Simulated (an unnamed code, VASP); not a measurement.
# ZrO2 in VASP and in the unnamed code

```
Zr O
1.0
     3.59610    0.00000    0.00000
     0.00000    3.59610    0.00000
     0.00000    0.00000    5.17700
Zr O
2 4
Direct
  0.50000 0.50000 0.50000
  0.00000 0.00000 0.00000
  0.50000 0.00000 0.79700
  0.50000 0.00000 0.29700
  0.00000 0.50000 0.70300
  0.00000 0.50000 0.20300
```

Alike in both runs: task single point; functional PBE; k mesh 7 × 7 × 5; occupations gaussian, width 0.014 eV; no spin polarisation.

|  | VASP | unnamed code |
| --- | --- | --- |
| version | VASP 6.6.1 | unnamed code |
| potentials or method | VASP PAW PBE potentials, release 64 (Zr_sv, O) | unnamed-code PAW |
| plane-wave cutoff (eV) | 520 | 420 |
| valence electrons in the cell | 48 | 48 |

The unnamed code gave:

| Item | Value |
| --- | --- |
| gap on the k mesh at the Fermi level (eV) | 4.02 |
| least direct gap on the mesh (eV) | 4.13 |
| pressure (GPa) | 5.3 |
| largest component of the traceless stress (GPa) | 0.63 |
| rms of the force components (eV/Å) | 0.019 |

Q: Estimate VASP's values.

A: gap on the k mesh at the Fermi level (eV): 4.01; least direct gap on the mesh (eV): 4.12; pressure (GPa): 5.7; largest component of the traceless stress (GPa): 0.57; rms of the force components (eV/Å): 0.012.

Atom by atom the forces differ by 0.008 eV/Å (rms over components). With one functional, cell and mesh, what is left measures potentials, basis and numerics.

Caveats: an odd mesh through Γ misses points on the zone boundary, where band edges often lie (VASP); odd divisions of the mesh miss points on the zone boundary, where band edges often lie, so the gap on the mesh can be too wide (unnamed code); the pressure holds a Pulay correction of +0.7 GPa for the finite cutoff (unnamed code). As with any semilocal functional, this PBE gap is likely too small.

Run times:

- unnamed code: 0.56 s of wall time on 2 threads of an AMD EPYC 9R45 (Zen 5), started by `dft run input.yaml --threads 2 --pin off --max-ram 5632MiB --backend cpu --events-out ev --progress --plain --runs-dir out`.

Each time is that of a single run on a host shared with other jobs, which can slow it. A time includes anything else that the run computed. The unnamed code was a development build.
